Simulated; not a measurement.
**Mg–B: is MgB2 on the hull?**

Theory: DFT PBE, scalar-relativistic, plane waves, PAW. Settings: cutoff 420 eV, Γ-centred meshes spaced at most about 0.3 Å⁻¹, and about 0.25 Å⁻¹ or finer for metals (2π included), Gaussian smearing. No spin polarisation.

Energies over the elements count from the elements' standard structures at the same level, with no fitted energy shifts.

All energies are static (0 K, no zero-point motion). The k mesh leaves some 4 meV/atom of noise in the energy of each metallic cell.

The table holds the lowest structure computed at each composition within 0.1 eV/atom of the hull, and the phase in question; other known phases may be missing.

```csv
phase,form,source,x(B),ΔE_f (eV/atom)
Mg,element,-,0.0000,-0.002
MgB2,"AlB2 type, P6/mmm",COD,0.6667,?
MgB4,Pnma,"Materials Project, matches COD",0.8000,-0.140
MgB7,Imma,COD,0.8750,-0.132
B,element,-,1.0000,0.000
```

The lowest database cell of Mg (-0.002) lies slightly below the reference, hence the non-zero entry.

Question: Below what formation energy would MgB2 be stable against the other rows?

Answer: The lowest mixture at x = 0.6667 joins Mg (x = 0.0000) and MgB4 (x = 0.8000). The lever rule gives a share t = (0.6667 − 0.0000)/(0.8000 − 0.0000) = 0.833 of the atoms in MgB4, so the tie line stands at -0.002 + 0.833 × (-0.140 − (-0.002)) = -0.117 eV/atom.

Question: What does the calculation give, and what follows?

Answer: The cell (AlB2 type, P6/mmm; a = 3.075 Å, c = 3.524 Å) has -0.131 eV/atom, 14 meV/atom below the line. So it is stable against the phases computed.
